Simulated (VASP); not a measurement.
The system is SrHfO3.

```xyz
5
Lattice="4.1412 0.0000 0.0000 0.0000 4.1412 0.0000 0.0000 0.0000 4.1412" Properties=species:S:1:pos:R:3 pbc="T T T"
Sr    2.0706    2.0706    2.0706
Hf    0.0000    0.0000    0.0000
O     0.0000    2.0706    0.0000
O     0.0000    0.0000    2.0706
O     2.0706    0.0000    0.0000
```

The cell comes from a database or a generator and needn't be the stable form of this composition.

| Item | Value |
| --- | --- |
| Program | VASP 6.6.1 |
| Task | relaxation of cell and atoms |
| Functional | PBEsol |
| Potentials or basis | VASP PAW PBE potentials, release 64 (Sr_sv, Hf_pv, O) |
| Cutoff | 600 eV |
| k mesh | 6 × 6 × 6 |
| Occupations | gaussian, width 0.02 eV |
| Spin | no spin polarisation |

At the start: pressure -5.6 GPa; volume 14.20 Å³/atom.

Q: Where does the relaxation end?

A: Over 3 steps the energy falls by 8.5 meV/atom and the volume is 13.73 Å³/atom (-3.3 %); space group Pm-3m (No. 221, to 0.05 Å).

Step by step:
| step | energy change (eV) | largest force (eV/Å) | pressure (GPa) | volume (Å³) |
| --- | --- | --- | --- | --- |
| 1 | 0.0000 | 0.0000 | -5.56 | 71.02 |
| 2 | 0.0137 | 0.0000 | 7.29 | 66.07 |
| 3 | -0.0427 | 0.0000 | -0.04 | 68.65 |

Final structure:
```
Sr Hf O
1.0
     4.09471    0.00000    0.00000
     0.00000    4.09471    0.00000
     0.00000    0.00000    4.09471
Sr Hf O
1 1 3
Direct
  0.50000 0.50000 0.50000
  0.00000 0.00000 0.00000
  0.00000 0.50000 0.00000
  0.00000 0.00000 0.50000
  0.50000 0.00000 0.00000
```

Caveat: the PAW data sets were made with another functional, which shifts forces and pressure a little.

Time and hardware: the PBEsol cell relaxation behind this (5 atoms in its input) took 2.1 min of wall time on one MPI rank of AMD EPYC 7R13 (Zen 3). The command was `mpirun -np 1 vasp_std > vasp.out`. The host was shared with other jobs.
